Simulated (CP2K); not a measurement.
Runs of CP2K 2026.2 on TaS2. It takes space group R3m (No. 160, trigonal). The conventional cell has a = 3.338 Å, b = 3.338 Å, c = 18.985 Å, α = 90.00°, β = 90.00°, γ = 120.00°. Ta (site symmetry 3m) has 6 S at 2.47 Å as nearest neighbours. S (site symmetry 3m) is surrounded by 3 Ta at 2.47 Å. Around S (site symmetry 3m) lie 3 Ta at 2.47 Å. Measurements of this composition are mostly on another form, of space group No. 194.

```csv
level,potentials or basis,smearing,EPS_DEFAULT,NGRIDS,points a segment of the path (NPOINTS),bands added on the path,CUTOFF of the grids,gap on the mesh (eV),pressure (GPa),largest force (eV/Å)
PBEsol,"POTENTIAL_UZH Ta GTH-PBE-q13, S GTH-PBE-q6; TZVP-MOLOPT-PBE-GTH basis",fermi-dirac 0.0259 eV,1.0E-9,5,6,4,450 Ry,none,-2.6,(a)
r2SCAN,"POTENTIAL_UZH Ta GTH-SCAN-q13, S GTH-SCAN-q6; TZVP-MOLOPT-SCAN-GTH basis",fermi-dirac 0.05 eV,1.0E-10,4,8,2,675 Ry,none,-1.6,0.15
PBE,"POTENTIAL_UZH Ta GTH-PBE-q13, S GTH-PBE-q6; TZVP-MOLOPT-PBE-GTH basis",fermi-dirac 0.0259 eV,1.0E-9,5,10,2,450 Ry,none,0.6,(b)
LDA,"GTH_POTENTIALS Ta GTH-PADE-q13, S GTH-PADE-q6; TZVP-MOLOPT-PBE-GTH basis",fermi-dirac 0.0259 eV,1.0E-9,4,10,4,450 Ry,none,-3.8,0.34
PBE,"POTENTIAL_UZH Ta GTH-PBE-q13, S GTH-PBE-q6; TZVP-MOLOPT-PBE-GTH basis",fermi-dirac 0.05 eV,1.0E-10,4,6,6,450 Ry,none,0.6,0.15
```

Alike in all rows: task band structure; no spin polarisation; cell as given; k mesh 9 × 9 × 9.

Q: Estimate the missing entries.

A: (a) 0.01; (b) 0.16.

Caveats: spin-orbit coupling is left out, which moves the levels of the heavy elements; the basis of atomic orbitals isn't converged, which shifts pressures, moduli and gaps; the potentials were made for another functional, which shifts forces and pressure (some runs).

A k mesh can miss the band edges, and the runs leave out spin-orbit coupling on Ta.

A gap of «none» marks a metal or a gap under the smearing width.

Wall-clock times with 3 atoms in the input: LDA band structure, 75 s; PBEsol band structure, 78 s; PBE band structure (2 runs), 78 to 91 s each; r2SCAN band structure, 3.4 min. They ran on one thread of Arm Neoverse V2. Launch command: `OMP_NUM_THREADS=1 cp2k.psmp -i tas2_bands.inp -o tas2_bands.out`. This isn't a like-for-like benchmark. The hosts were shared with other jobs, which can slow a run.
